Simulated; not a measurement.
**One relaxed cell of Hg3Te2Br2 at several levels**

A database entry relaxed whole under r2SCAN at zero pressure (I2_13, No. 199):

```
CELL_PARAMETERS angstrom
-4.86314 4.86314 4.86314
4.86314 -4.86314 4.86314
4.86314 4.86314 -4.86314
ATOMIC_POSITIONS crystal
Hg 0.25000 0.55670 0.30670
Hg 0.75000 0.94330 0.19330
Hg 0.30670 0.25000 0.55670
Hg 0.19330 0.75000 0.94330
Hg 0.55670 0.30670 0.25000
Hg 0.94330 0.19330 0.75000
Te 0.55022 0.55022 0.55022
Te 0.50000 0.00000 0.94978
Te 0.94978 0.50000 0.00000
Te 0.00000 0.94978 0.50000
Br 0.02862 0.02862 0.02862
Br 0.50000 0.00000 0.47138
Br 0.47138 0.50000 0.00000
Br 0.00000 0.47138 0.50000
```

Its volume is 32.86 Å³ an atom, +6.0 % against the entry's 31.01, which is old or was flagged in a check.

Single points on this cell with plane-wave PAW DFT (r2SCAN 500 eV, hybrids 420 eV; fermi-dirac occupations of width 0.020 eV; no moments): r2SCAN on a 4×4×4 Γ-centred mesh; r2SCAN with spin-orbit coupling on a 4×4×4 Γ-centred mesh; HSE06 on a 4×4×4 Γ-centred mesh; PBE0 on a 4×4×4 Γ-centred mesh.

Problem. What does each level give for gap and charges?

Solution. The runs give:

| level | gap (eV), or kind | pressure (GPa) | Bader charge of Hg (e) | Bader charge of Te (e) | Bader charge of Br (e) |
| --- | --- | --- | --- | --- | --- |
| r2SCAN | 2.16 | 0.0 | +0.35 | +0.09 | -0.62 |
| r2SCAN with spin-orbit coupling | 2.07 | -0.3 | +0.33 | +0.11 | -0.61 |
| HSE06 | 2.74 | 0.2 | +0.38 | +0.06 | -0.64 |
| PBE0 | 3.39 | 0.1 | +0.39 | +0.06 | -0.64 |

Under r2SCAN the gap is 2.16 eV, over mesh and band path. HSE06 moves it by +0.58 eV and PBE0 by +1.23 eV; PBE0 keeps its exact exchange at long range, which widens the gap over HSE06's by 0.65 eV on their common mesh. Spin-orbit coupling moves the r2SCAN gap by -0.09 eV. The charge on Hg goes from +0.35 to +0.38 e under HSE06.

Caveats: the relaxation kept the start's symmetry; HSE06 is read on its mesh and at the zone's corners, PBE0 on its mesh alone; the relaxed cell lies far from the entry, by an error of the functional or of the entry; hybrid pressures are good to a few tenths of a GPa; pressure is positive in compression.

Timing: 5 timed runs behind this (inputs of 14 atoms) needed 2 to 14 min of wall time each (median 5.7 min), on 4 threads of Intel Xeon Platinum 8488C (Sapphire Rapids). Launch command: `dft run input.yaml --threads 4 --pin off --max-ram 10240MiB --backend cpu --events-out ev --progress --plain --runs-dir out`. The hosts were shared, and the program was a development build.
